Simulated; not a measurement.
NbRh: clamped-ion elastic tensor

Method: DFT PBE, scalar-relativistic, plane waves, PAW. Cutoff 420 eV, 14×14×12 k-points (Γ-centred), Fermi-Dirac smearing of 0.15 eV. No spin polarisation.

Relaxed structure:
```
CELL_PARAMETERS angstrom
2.86551 0.00000 0.00000
0.00000 2.86551 0.00000
0.00000 0.00000 3.87249
ATOMIC_POSITIONS crystal
Nb 0.00000 0.00000 0.00000
Rh 0.50000 0.50000 0.50000
```

In a metal, frequencies and elastic constants depend on the k mesh and the smearing, soft modes and shear constants most.

Problem. Give the clamped-ion elastic constants (GPa, Voigt order xx yy zz yz xz xy, on the axes of the cell above).

Solution.
C11 = 350.7, C12 = 121.0, C13 = 169.6, C22 = 350.7, C23 = 169.6, C33 = 352.2, C44 = 104.1, C55 = 104.1, C66 = 29.2 GPa; the others vanish.

Problem. And the moduli of a polycrystal (Hill averages)?

Solution. B = 219 GPa, G = 77 GPa, E = 207 GPa, ν = 0.34.

Time and hardware: the PBE elastic-constant run behind this (2 atoms in its input) needed 3 min of wall time on one thread (processor not recorded). The program was a development build.
